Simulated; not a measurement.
The system is LaCoSi.

```
La Co Si
1.0
     4.06113    0.00000    0.00000
     0.00000    4.06113    0.00000
     0.00000    0.00000    7.30428
La Co Si
2 2 2
Direct
  0.50000 0.00000 0.69518
  0.00000 0.50000 0.30482
  0.50000 0.50000 0.00000
  0.00000 0.00000 0.00000
  0.50000 0.00000 0.15400
  0.00000 0.50000 0.84600
```

The cell comes from a database or a generator and needn't be the stable form of this composition.

- Program: an electronic-structure code
- Task: single point
- Functional: PBE
- Potentials or basis: built-in PAW
- Cutoff: 420 eV (not typed: the program's choice for these potentials)
- k mesh: 7 × 7 × 4
- Occupations: fermi-dirac, width 0.05 eV
- Spin: collinear spin, ferromagnetic start
- Starting moments: [0.0, 0.0, 2.0, 2.0, 0.0, 0.0] μB

On this cell: pressure 1.3 GPa; largest force 0.281 eV/Å; net moment 0.74 μB per cell; site moments La -0.02; Co +0.47; Si -0.01 μB; band gap on the k mesh none (metal or under the smearing width).

The same run follows on a disturbed copy (atoms moved at random, drawn with an rms of 0.05 Å):

```xyz
6
Lattice="4.0611 0.0000 0.0000 0.0000 4.0611 0.0000 0.0000 0.0000 7.3043" Properties=species:S:1:pos:R:3 pbc="T T T"
La    2.0169   -0.0235    5.1271
La   -0.0375    2.0818    2.2517
Co    2.0427    2.0325   -0.0421
Co   -0.0165    0.0126   -0.0319
Si    2.0481   -0.0302    1.0831
Si   -0.0236    2.0959    6.1840
```

Question: What changes?

Answer: The energy (extrapolated to zero smearing) moves by +18.3 meV/atom; pressure 2.3 GPa; largest force 0.935 eV/Å; net moment 0.78 μB per cell; site moments La -0.02; Co +0.48; Si -0.01 μB; band gap on the k mesh none (metal or under the smearing width).

Forces in eV/Å, atoms in the order of the input:
```
La  -0.023  0.410 -0.773
La   0.255 -0.340  0.050
Co  -0.350 -0.162  0.341
Co   0.246  0.325  0.275
Si  -0.415  0.510  0.595
Si   0.287 -0.743 -0.489
```

Stress tensor (GPa, compression positive):
```
 1.80 -0.11 -0.27
-0.11  1.62 -0.22
-0.27 -0.22  3.54
```

Timing: of two timed runs behind this (PBE single point; inputs of 6 atoms), the shorter needed 21 s of wall time and the longer 1.7 min, on 2 threads of Arm Neoverse V2. Launch command: `dft run input.yaml --threads 2 --pin off --max-ram 5120MiB --backend cpu --events-out ev --progress --plain --runs-dir out`. The hosts were shared, so the times are rough. The program was a development build.
